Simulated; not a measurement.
Relaxed structure of C2H6 on the (111) surface of ZrN, one molecule per 36.0 Å² (the molecule's atoms stand last):

```yaml
crystal:
  lattice:
    - [6.44759, 0.00000, 0.00000]
    - [-3.22380, 5.58378, 0.00000]
    - [0.00000, 0.00000, 26.77015]
  atoms:
    - { symbol: N, position: [0.16667, 0.33333, 0.29884] }
    - { symbol: N, position: [0.16667, 0.83333, 0.29884] }
    - { symbol: N, position: [0.66667, 0.33333, 0.29884] }
    - { symbol: N, position: [0.66667, 0.83333, 0.29884] }
    - { symbol: Zr, position: [0.33333, 0.16667, 0.34800] }
    - { symbol: Zr, position: [0.33333, 0.66667, 0.34800] }
    - { symbol: Zr, position: [0.83333, 0.16667, 0.34800] }
    - { symbol: Zr, position: [0.83333, 0.66667, 0.34800] }
    - { symbol: N, position: [0.50000, 0.50000, 0.39717] }
    - { symbol: N, position: [0.50000, 0.00000, 0.39717] }
    - { symbol: N, position: [0.00000, 0.50000, 0.39717] }
    - { symbol: N, position: [0.00000, 0.00000, 0.39717] }
    - { symbol: Zr, position: [0.66669, 0.33344, 0.44784] }
    - { symbol: Zr, position: [0.66733, 0.83370, 0.44822] }
    - { symbol: Zr, position: [0.16641, 0.33281, 0.44820] }
    - { symbol: Zr, position: [0.16635, 0.83369, 0.44823] }
    - { symbol: N, position: [0.83425, 0.66820, 0.49593] }
    - { symbol: N, position: [0.83399, 0.16614, 0.49578] }
    - { symbol: N, position: [0.33336, 0.66684, 0.49588] }
    - { symbol: N, position: [0.33196, 0.16591, 0.49602] }
    - { symbol: Zr, position: [0.99807, 0.49860, 0.54328] }
    - { symbol: Zr, position: [0.00006, 0.00036, 0.54657] }
    - { symbol: Zr, position: [0.50100, 0.49932, 0.54325] }
    - { symbol: Zr, position: [0.50145, 0.00206, 0.54332] }
    - { symbol: C, position: [0.00421, 0.98908, 0.65257] }
    - { symbol: C, position: [0.78849, 0.82156, 0.68414] }
    - { symbol: H, position: [0.96510, 0.11213, 0.63017] }
    - { symbol: H, position: [0.05791, 0.88420, 0.62763] }
    - { symbol: H, position: [0.16488, 0.10599, 0.67448] }
    - { symbol: H, position: [0.74481, 0.92254, 0.71110] }
    - { symbol: H, position: [0.82171, 0.69410, 0.70494] }
    - { symbol: H, position: [0.63028, 0.71783, 0.66032] }
```

Method: DFT PBE+D3(BJ), scalar-relativistic, plane waves, PAW. Settings: cutoff 420 eV, Γ-centred mesh 4×4×1 on the computed 32-atom cell, Gaussian smearing of 0.10 eV; no spin polarisation. A dipole correction removes the field between periodic images along c.

The slab and the molecular layer are also computed alone at these places.

Task: How does the adsorption energy per molecule split into interaction and deformation?

Result: E_ads = -0.366 eV: interaction of the rigid parts -0.415 eV, deformation of the slab +0.037 eV, deformation of the molecule with its lateral interactions +0.011 eV.

Task: How much charge moves across the plane at z = 15.72 Å, midway between slab and molecule?

Result: About 0.04 electrons a cell move down to the slab; half the integral of |Δρ| is 0.27 e.

Wall time of the runs, where recorded: PBE+D3(BJ) cell relaxation (2 atoms), 3.6 s; PBE+D3(BJ) single point (3 runs, 8 to 32 atoms), 4.7 to 52 s each; PBE+D3(BJ) relaxation (4 runs, 8 to 32 atoms), 14 s to 25 min each. They ran on 4 threads of AMD EPYC 7R43 (Zen 3) or Arm Neoverse V1. Launch command of the longest: `dft run input.yaml --threads 4 --pin off --max-ram 10240MiB --backend cpu --events-out ev --progress --plain --runs-dir out`. Each time covers all that its run computed. The hosts were shared with other jobs. The program was a development build.
